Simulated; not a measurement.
## NaCaNb2O6F — ⁴³Ca NMR of the central transition

Cell: a Materials Project structure (computed, not necessarily an observed phase), taken as it stands.

Space group Imma (No. 74); a = 7.4387, b = 7.5308, c = 10.5755 Å.

| site | Wyckoff | site symmetry | x | y | z |
| --- | --- | --- | --- | --- | --- |
| Na | 4c | .2/m. | 0.7500 | 0.2500 | 0.2500 |
| Ca | 4b | 2/m.. | 0.0000 | 0.0000 | 0.5000 |
| Nb5 | 4a | 2/m.. | 0.0000 | 0.5000 | 0.0000 |
| Nb6 | 4d | .2/m. | 0.2500 | 0.2500 | 0.7500 |
| O9 | 16j | 1 | 0.3034 | 0.0598 | 0.6233 |
| O10 | 4e | mm2 | 0.5000 | 0.2500 | 0.4366 |
| O16 | 4e | mm2 | 0.5000 | 0.2500 | 0.8226 |
| F | 4e | mm2 | 0.0000 | 0.2500 | 0.3818 |

One atom of each set is listed; the run and its k-mesh use a cell of 22 atoms with edges of 7.48, 7.48, 7.48 Å.

Computed with an electronic-structure code: DFT, r2SCAN, plane waves and PAW, scalar-relativistic, 500 eV cutoff, Γ-centred 4×4×4 k-points, Fermi–Dirac smearing 0.02 eV.

⁴³Ca has I = 7/2 and Q = -40.80 mb (Pyykkö 2018); at 21.1 T its Larmor frequency is ν₀ = 60.5 MHz. Only the quadrupole interaction is simulated: positions count from each site's isotropic chemical shift, and J coupling is left out, as are shift anisotropy and dipolar coupling, which fast spinning averages.

Question: What does the ⁴³Ca spectrum (fast magic-angle spinning) show for each site?

Answer: 

```csv
site,first shell,C_Q (MHz),η,P_Q (MHz),δ_QIS (ppm),breadth (kHz)
Ca,"2 F at 2.26 Å, 6 O at 2.64–2.66 Å",3.66,0.12,3.67,-9.38,1.26
```

δ_QIS = −(ν_Q²/30ν₀²)[I(I+1) − 3/4](1 + η²/3) × 10⁶ ppm with ν_Q = 3|C_Q|/[2I(2I−1)]; it falls as 1/B₀² in ppm, and the breadth as 1/B₀ in kHz.

At this cell the r2SCAN pressure is -8 GPa, so with r2SCAN the cell would shrink if it were relaxed. The entry's cell may itself be off. The largest force is 0.4 eV/Å, so the atoms aren't at the calculated equilibrium and relaxing them would move these values.

The run behind this (22 atoms in its input) took 77 s (wall time) on one thread of Intel Xeon Platinum 8488C (Sapphire Rapids). Command: `dft run input.yaml --threads 1 --pin off --max-ram 2560MiB --backend cpu --events-out ev --progress --plain --runs-dir out`. The host was shared, and the program was a development build.
